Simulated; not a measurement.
Input and command of a calculation (plane waves; scalar-relativistic PAW potentials unless the input names others):

```yaml
crystal:
  lattice:
    - [-3.092559641, 3.092559641, 2.7001880142]
    - [3.092559641, -3.092559641, 2.7001880142]
    - [3.092559641, 3.092559641, -2.7001880142]
  atoms:
    - { symbol: Hf, position: [0.8432528484, 0.6567471516, 0.5] }
    - { symbol: Hf, position: [0.3432528484, 0.8432528484, 0.1865056968] }
    - { symbol: Hf, position: [0.1567471516, 0.3432528484, 0.5] }
    - { symbol: Hf, position: [0.6567471516, 0.1567471516, 0.8134943033] }
    - { symbol: Si, position: [0.75, 0.75, 0.0] }
    - { symbol: Si, position: [0.25, 0.25, 0.0] }
basis:
  ecutwfc: 420
kpoints:
  mp_grid: { grid: [12, 12, 12] }
hamiltonian:
  xc: pbesol
scf:
  occupations: { method: gaussian, width: 0.15 }
  max_iter: 100
output:
  forces: true
  eigenvalues: true
  stress: true
magnetization:
  spin_polarized: [1, 2]
```

```bash
dft run input.yaml --threads 2 --pin off --max-ram 5120MiB --backend cpu --events-out ev --progress --plain --runs-dir out
```

Q: Will this input run?

A: The program refuses it, because of a value of the wrong type (magnetization.spin_polarized: not typed → [1, 2]). Without that key it is accepted.

Abridged log:
```
Error: YAML parse error: error: line 27 column 19: expected string scalar
  --> <input>:27:19
   |
25 |   stress: true
26 | magnetization:
27 |   spin_polarized: [1, 2]
   |                   ^ expected string scalar
```